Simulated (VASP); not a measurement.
# Be8H15O16 (a cell with a defect) in VASP: further runs

One crystal, Be8H15O16 (a cell with a defect), is run at these levels: PBEsol; tasks: single point.

Program: VASP 6.6.1. These are calculated values, not measurements. Logs are shortened: lines on timing, memory, paths and dates and some standing lists are left out, and cuts for length are marked.

### 1 The structure

The cell holds a defect, 39 atoms: a = 6.483 Å, b = 6.483 Å, c = 7.028 Å, α = 90.00°, β = 90.00°, γ = 88.16°.

### 2 Single point, PBEsol

INCAR reads:

```
PREC = Accurate
ENCUT = 520
EDIFF = 1E-7
ISMEAR = -1
SIGMA = 0.05
LREAL = Auto
LASPH = True
NELM = 100
ALGO = Fast
ISIF = 2
LWAVE = False
LCHARG = False
GGA = PS
NBANDS = 88
NELECT = 128.0
```

KPOINTS reads:

```
Automatic mesh
0
Gamma
  2 2 2
```

POSCAR reads:

```
Be8H15O16
1.0
   -4.5098960000     -4.6574550000      0.0000000000
    4.5098960000     -4.6574550000      0.0000000000
    0.0000000000      0.0000000000      7.0281110000
Be H O
8 15 16
Direct
    0.8700495162      0.9240418921      0.8662213787
    0.8244113470      0.4000556634      0.3590580741
    0.1363561898      0.5474077972      0.0786840162
    0.1598916869      0.2068107289      0.6593805932
    0.4319318809      0.3946139472      0.8597900631
    0.3263701390      0.8515263732      0.3953551673
    0.6218332487      0.0903797518      0.1930248398
    0.6394603955      0.6596825913      0.6142760124
    0.8146880289      0.5785406765      0.9165193891
    0.9491123322      0.6577308901      0.4902882154
    0.9410348193      0.2473824601      0.1402937432
    0.3174677288      0.5412201168      0.5318071954
    0.7688466769      0.3084369469      0.6518679059
    0.0896252953      0.8516827796      0.1177556814
    0.2349118889      0.1530253000      0.3690323047
    0.0792306842      0.5087084371      0.8439963455
    0.3847698277      0.1320145535      0.8763805808
    0.4193264115      0.6843879561     -0.0170885178
    0.9512960587      0.0829168322      0.4820640994
    0.2187236499      0.9012227586      0.7644017005
    0.5506194551      0.4281554338      0.1905206107
    0.5788597727      0.8050290679      0.1887278104
    0.5832033348      0.9031663672      0.8112279388
    0.7976053858      0.6192198975      0.4581174088
    0.9544827869      0.6493759729      0.9256256767
    0.8990232668      0.2340633653      0.5326039956
    0.3913791081      0.5481898195      0.0395838939
    0.6680176644      0.4374358505      0.7582264993
    0.1386183882      0.7477455166      0.2291654187
    0.0532449264      0.3353578620      0.2042511850
    0.2187772094      0.3787808991      0.7828988472
    0.2188278214      0.0449213721      0.4813953564
    0.4803984772      0.1959795017      0.9676141996
    0.4059233273      0.6570821124      0.5579450865
    0.8427726264      0.0468119214      0.0464136096
    0.1022182547      0.9733691637      0.7803946181
    0.6163068828      0.3130848129      0.2766319428
    0.4976808541      0.9039429941      0.2411458783
    0.6905631366      0.8746693777      0.7173051194
```

Potentials or basis: VASP PAW PBE potentials, release 64 (Be, H, O).

On the command line:

```console
$ cat potpaw_PBE.64/Be/POTCAR potpaw_PBE.64/H/POTCAR potpaw_PBE.64/O/POTCAR > POTCAR
$ mpirun -np 1 vasp_std > vasp.out
```

OUTCAR:

```text
PREC = Accurate
   ENCUT = 520
   EDIFF = 1E-7
   ISMEAR = -1
   LREAL = Auto
   LASPH = True
   NELM = 100
   ISIF = 2
   GGA = PS
   NELECT = 128.0

 ion  position               nearest neighbor table
   1  0.870  0.924  0.866-  35 1.50  39 1.60  36 1.66  25 1.89
   2  0.824  0.400  0.359-  24 1.59  37 1.59  26 1.69  30 1.88
   3  0.136  0.547  0.079-  29 1.68  27 1.68  25 1.71  30 1.73
   4  0.160  0.207  0.659-  31 1.47  32 1.67  36 1.79  26 1.91
   5  0.432  0.395  0.860-  31 1.49  33 1.52  27 1.62  28 1.72
   6  0.326  0.852  0.395-  32 1.54  38 1.60  34 1.77  29 1.83
   7  0.622  0.090  0.193-  38 1.51  37 1.56  35 1.78  33 1.94
   8  0.639  0.660  0.614-  24 1.52  34 1.57  39 1.61  28 1.77
   9  0.815  0.579  0.917-  25 1.03
  10  0.949  0.658  0.490-  24 1.05
  11  0.941  0.247  0.140-  30 1.04
  12  0.317  0.541  0.532-  34 0.98
  13  0.769  0.308  0.652-  26 1.27  28 1.28
  14  0.090  0.852  0.118-  29 1.07
  15  0.235  0.153  0.369-  32 1.06
  16  0.079  0.509  0.844-  31 1.29  25 1.33
  17  0.385  0.132  0.876-  33 0.99
  18  0.419  0.684  0.983-  27 0.99
  19  0.951  0.083  0.482-  26 1.09
  20  0.219  0.901  0.764-  36 0.88
  21  0.551  0.428  0.191-  37 1.04
  22  0.579  0.805  0.189-  38 0.90
  23  0.583  0.903  0.811-  39 0.97
  24  0.798  0.619  0.458-  10 1.05   8 1.52   2 1.59
  25  0.954  0.649  0.926-   9 1.03  16 1.33   3 1.71   1 1.89
  26  0.899  0.234  0.533-  19 1.09  13 1.27   2 1.69   4 1.91
  27  0.391  0.548  0.040-  18 0.99   5 1.62   3 1.68
  28  0.668  0.437  0.758-  13 1.28   5 1.72   8 1.77
  29  0.139  0.748  0.229-  14 1.07   3 1.68   6 1.83
  30  0.053  0.335  0.204-  11 1.04   3 1.73   2 1.88
  31  0.219  0.379  0.783-  16 1.29   4 1.47   5 1.49
  32  0.219  0.045  0.481-  15 1.06   6 1.54   4 1.67
  33  0.480  0.196  0.968-  17 0.99   5 1.52   7 1.94
  34  0.406  0.657  0.558-  12 0.98   8 1.57   6 1.77
  35  0.843  0.047  0.046-   1 1.50   7 1.78
  36  0.102  0.973  0.780-  20 0.88   1 1.66   4 1.79
  37  0.616  0.313  0.277-  21 1.04   7 1.56   2 1.59
  38  0.498  0.904  0.241-  22 0.90   7 1.51   6 1.60
  39  0.691  0.875  0.717-  23 0.97   1 1.60   8 1.61

  LATTYP: Found a base centered orthorhombic cell.
 ALAT       =     9.0197920000
 B/A-ratio  =     1.0327189363
 C/A-ratio  =     0.7791877019

  Lattice vectors:

 A1 = (  -4.5098960000,   4.6574550000,   0.0000000000)
 A2 = (  -4.5098960000,  -4.6574550000,   0.0000000000)
 A3 = (   0.0000000000,   0.0000000000,   7.0281110000)

Analysis of symmetry for initial positions (statically):
=====================================================================
 Subroutine PRICEL returns:
 Original cell was already a primitive cell.

 Routine SETGRP: Setting up the symmetry group for a
 base centered orthorhombic supercell.

 Subroutine GETGRP returns: Found  1 space group operations
 (whereof  1 operations were pure point group operations)
 out of a pool of  8 trial point group operations.

The static configuration has the point symmetry C_1 .

Analysis of symmetry for dynamics (positions and initial velocities):
=====================================================================
 Subroutine PRICEL returns:
 Original cell was already a primitive cell.

 Routine SETGRP: Setting up the symmetry group for a
 base centered orthorhombic supercell.

 Subroutine GETGRP returns: Found  1 space group operations
 (whereof  1 operations were pure point group operations)
 out of a pool of  8 trial point group operations.

The dynamic configuration has the point symmetry C_1 .

 Subroutine INISYM returns: Found  1 space group operations
 (whereof  1 operations are pure point group operations),
 and found     1 'primitive' translations

----------------------------------------------------------------------------------------

                                     Primitive cell

  volume of cell :     295.2459

  direct lattice vectors                    reciprocal lattice vectors
    -4.509896000 -4.657455000  0.000000000    -0.110867302 -0.107354768  0.000000000
     4.509896000 -4.657455000  0.000000000     0.110867302 -0.107354768  0.000000000
     0.000000000  0.000000000  7.028111000     0.000000000  0.000000000  0.142285744

  length of vectors
     6.483135739  6.483135739  7.028111000     0.154326293  0.154326293  0.142285744

  position of ions in fractional coordinates (direct lattice)
     0.870049516  0.924041892  0.866221379
     0.824411347  0.400055663  0.359058074
     0.136356190  0.547407797  0.078684016
     0.159891687  0.206810729  0.659380593
     0.431931881  0.394613947  0.859790063
     0.326370139  0.851526373  0.395355167
[... 31 lines left out ...]
     0.497680854  0.903942994  0.241145878
     0.690563137  0.874669378  0.717305119

  ion indices of the primitive-cell ions
   primitive index   ion index
                 1           1
                 2           2
                 3           3
                 4           4
                 5           5
                 6           6
[... 31 lines left out ...]
                38          38
                39          39

----------------------------------------------------------------------------------------

 KPOINTS: Automatic mesh

Automatic generation of k-mesh.
 Grid dimensions read from file:
 generate k-points for:    2    2    2

 Generating k-lattice:

  Cartesian coordinates                     Fractional coordinates (reciprocal lattice)
    -0.055433651 -0.053677384  0.000000000     0.500000000  0.000000000  0.000000000
     0.055433651 -0.053677384  0.000000000     0.000000000  0.500000000  0.000000000
     0.000000000  0.000000000  0.071142872     0.000000000  0.000000000  0.500000000

  Length of vectors
     0.077163147  0.077163147  0.071142872

  Shift w.r.t. Gamma in fractional coordinates (k-lattice)
     0.000000000  0.000000000  0.000000000

 Subroutine IBZKPT returns following result:
 ===========================================

 Found      8 irreducible k-points:

 Following reciprocal coordinates:
            Coordinates               Weight
  0.000000  0.000000  0.000000      1.000000
  0.500000 -0.000000  0.000000      1.000000
 -0.000000  0.500000  0.000000      1.000000
  0.500000  0.500000  0.000000      1.000000
  0.000000  0.000000  0.500000      1.000000
  0.500000 -0.000000  0.500000      1.000000
 -0.000000  0.500000  0.500000      1.000000
  0.500000  0.500000  0.500000      1.000000
   k-points           NKPTS =      8   k-points in BZ     NKDIM =      8   number of bands    NBANDS=     88
   number of dos      NEDOS =    301   number of ions     NIONS =     39
   total plane-waves  NPLWV = 124416
   dimension x,y,z NGX =    48 NGY =   48 NGZ =   54
   dimension x,y,z NGXF=    96 NGYF=   96 NGZF=  108
   ions per type =               8  15  16
   NGX,Y,Z   is equivalent  to a cutoff of  12.31, 12.31, 12.77 a.u.
   NGXF,Y,Z  is equivalent  to a cutoff of  24.62, 24.62, 25.55 a.u.
 SYSTEM =  unknown system
   PREC   = accura    normal or accurate (medium, high low for compatibility)
   ISTART =      0    job   : 0-new  1-cont  2-samecut
   ICHARG =      2    charge: 1-file 2-atom 10-const
   ISPIN  =      1    spin polarized calculation?
   LNONCOLLINEAR =      F non collinear calculations
   LSORBIT =      F    spin-orbit coupling
   LASPH  =      T    aspherical Exc in radial PAW
   ENCUT  =  520.0 eV  38.22 Ry    6.18 a.u.  12.05 12.05 13.07*2*pi/ulx,y,z
   NELM   =    100;   NELMIN=  2; NELMDL= -5     # of ELM steps
   EDIFF  = 0.1E-06   stopping-criterion for ELM
   LREAL  =      T    real-space projection
   EDIFFG = 0.1E-05   stopping-criterion for IOM
   NSW    =      0    number of steps for IOM
   IBRION =     -1    ionic relax: 0-MD 1-quasi-New 2-CG
   NFREE  =      0    steps in history (QN), initial steepest desc. (CG)
   ISIF   =      2    stress and relaxation
   ISYM   =      2    0-nonsym 1-usesym 2-fastsym
   POTIM  = 0.5000    time-step for ionic-motion
   TEBEG  =    0.0;   TEEND  =   0.0 temperature during run
   PSTRESS=    0.0 pullay stress
   NELECT =     128.0000    total number of electrons
   NUPDOWN=      -1.0000    fix difference up-down
   EMIN   =  10.00;   EMAX   =-10.00  energy-range for DOS
   EFERMI =   0.00;   METHOD = LEGACY
   ISMEAR =    -1;   SIGMA  =   0.05  broadening in eV -4-tet -1-fermi 0-gaus
   EFERMI_NEDOS =   21; number of points for ismear=-14 and -15
   IALGO  =     68    algorithm
   IMIX   =      4    mixing-type and parameters
     AMIX     =   0.40;   BMIX     =  1.00
     AMIX_MAG =   1.60;   BMIX_MAG =  1.00
  volume/ion in A,a.u.               =       7.57        51.09
  Fermi-wavevector in a.u.,A,eV,Ry     =   1.239035  2.341437 20.887767  1.535208
  Thomas-Fermi vector in A             =   2.373535
   LORBIT       =      0    0 simple, 1 ext, 2 COOP (PROOUT), +10 PAW based schemes
   GGA     = PS    functional components
   LHFCALC =     F    Hartree Fock is set to
   AEXX    =    0.0000 exact exchange contribution
   IVDW    =     0    specifies the selected vdW correction
   LEPSILON=     F    determine dielectric tensor
   LRPA    =     F    only Hartree local field effects (RPA)
 non-spin polarized calculation
 RMM-DIIS sequential band-by-band and
  energy-cutoff  :      520.00
  volume of cell :      295.25
 maximum number of plane-waves:      7956
   NGX = 25   NGY = 25   NGZ = 27

 number of electron     127.9999996 magnetization

 Free energy of the ion-electron system (eV)
  ---------------------------------------------------
  ext. energy  EPLUGINS =         0.00000000
  ---------------------------------------------------
  free energy    TOTEN  =      -220.70595057 eV

  energy without entropy =     -220.70595057  energy(sigma->0) =     -220.70595057

 E-fermi :   2.7448     XC(G=0):  -9.5638

 val. band max:        1.5963884126   @ k =   0.5000   0.5000   0.5000
 cond. band min:       3.9185960423   @ k =   0.0000   0.0000   0.0000
 fundamental gap:      2.3222076297
 Fermi energy:         2.7447935343

 k-point     1 :       0.0000    0.0000    0.0000
  band No.  band energies     occupation
      1     -19.5962      2.00000
      2     -19.1709      2.00000
      3     -18.9677      2.00000
      4     -18.7592      2.00000
      5     -18.4718      2.00000
      6     -18.3581      2.00000
[... 68 lines left out ...]
     75       9.1594      0.00000
     76       9.5010      0.00000

 k-point     2 :       0.5000   -0.0000    0.0000
  band No.  band energies     occupation
      1     -19.5641      2.00000
      2     -19.1352      2.00000
      3     -18.9663      2.00000
      4     -18.8599      2.00000
      5     -18.4965      2.00000
      6     -18.3441      2.00000
[... 466 lines left out ...]
 k-point     8 :       0.5000    0.5000    0.5000
  band No.  band energies     occupation
      1     -19.5330      2.00000
      2     -19.0855      2.00000
      3     -18.9868      2.00000
      4     -18.8744      2.00000
      5     -18.5291      2.00000
      6     -18.3662      2.00000
[... 68 lines left out ...]
     75       9.3192      0.00000
     76       9.4959      0.00000
 [bands above 76 left out]

------------------------ aborting loop because EDIFF is reached ----------------------------------------

  FORCE on cell =-STRESS in cart. coord.  units (eV):
  Direction    XX          YY          ZZ          XY          YZ          ZX
  --------------------------------------------------------------------------------------
  -------------------------------------------------------------------------------------
  Total        7.3833286      7.0998834      6.4110659     -1.6656959     -0.5532277      2.9532163
  in kB       40.0662762     38.5281359     34.7902077     -9.0390437     -3.0021382     16.0258858
  external PRESSURE =      37.7948733 kB  Pullay stress =       0.0000000 kB

 VOLUME and BASIS-vectors are now :
 -----------------------------------------------------------------------------
  energy-cutoff  :      520.00
  volume of cell :      295.25
      direct lattice vectors                 reciprocal lattice vectors
    -4.509896000 -4.657455000  0.000000000    -0.110867302 -0.107354768  0.000000000
     4.509896000 -4.657455000  0.000000000     0.110867302 -0.107354768  0.000000000
     0.000000000  0.000000000  7.028111000     0.000000000  0.000000000  0.142285744

 POSITION                                       TOTAL-FORCE (eV/Angst)
 -----------------------------------------------------------------------------------
      0.24350     -8.35590      6.08790        -1.437600     -1.467785      0.556125
     -1.91380     -5.70290      2.52350        -1.510839     -0.231537      0.262323
      1.85380     -3.18460      0.55300         0.481491      0.304562      3.263776
      0.21160     -1.70790      4.63420        -0.011310      3.969779     -0.340947
     -0.16830     -3.84960      6.04270        -2.031719     -2.865794      0.808092
      2.36840     -5.48600      2.77860        -1.048749      1.877859     -1.251733
[... 31 lines left out ...]
      1.83220     -6.52800      1.69480         3.926837     -0.771595      2.955368
      0.83030     -7.29000      5.04130         0.012574      0.381911      0.316994
 -----------------------------------------------------------------------------------
    total drift:                                0.023029     -0.002434     -0.006662

  FREE ENERGIE OF THE ION-ELECTRON SYSTEM (eV)
  ---------------------------------------------------
  free  energy   TOTEN  =      -220.7059505735 eV

  energy  without entropy=     -220.7059505734  energy(sigma->0) =     -220.70595057
```

It took 7 min on 1 thread of AMD EPYC 7R43 (Zen 3), shared host; peak memory 0.39 GiB.

What came out:

```yaml
Free_energy: -220.7060 eV
Largest_force: 6.685 eV/Å
Band_gap_on_the_k_mesh: 2.32 eV, indirect (least direct gap 2.36 eV)
```

Forces in eV/Å, atoms in the order of the input:
```
Be  -1.438 -1.468  0.556
Be  -1.511 -0.232  0.262
Be   0.481  0.305  3.264
Be  -0.011  3.970 -0.341
Be  -2.032 -2.866  0.808
Be  -1.049  1.878 -1.252
Be   0.053 -1.988 -4.103
Be  -1.258  1.146  1.667
H   -1.036 -0.080 -0.731
H    1.643  1.902 -0.896
H   -1.543 -0.244 -0.892
H   -0.437 -0.360  0.441
H    1.439  0.013  1.536
H   -0.613  0.379  2.736
H   -0.383  1.418  0.916
H   -0.144  0.208 -1.410
H   -0.670  0.496  1.421
H   -0.021  0.345  0.792
H    2.534 -0.956  0.980
H   -5.982 -0.474 -0.911
H   -1.001  1.056  0.532
H   -4.830  0.918 -1.647
H    0.886 -0.195  0.057
O   -2.272 -2.810 -1.116
O   -1.883  0.751 -0.181
O   -1.761  0.305 -0.157
O    0.682 -1.186 -0.981
O    0.681 -0.055 -1.285
O    1.062 -0.736 -0.903
O    2.208 -0.545 -0.012
O    3.161  0.794 -1.579
O    1.162 -3.605 -2.144
O   -1.338  2.447 -0.176
O    2.633 -0.390 -1.732
O    0.821  1.350  2.001
O    6.608  0.252  0.978
O    1.219 -1.354  0.229
O    3.927 -0.772  2.955
O    0.013  0.382  0.317
```

Caveat: the k mesh is coarse (spacing up to 0.48 Å⁻¹), so the values aren't converged; the cell carries a net charge on a neutralising background, which shifts energy and pressure; the cell is charged against a uniform background, so pressure and absolute levels hang on convention; the PAW data sets were made with another functional, which shifts forces and pressure a little.

(Part 1 of 2 ends here.)
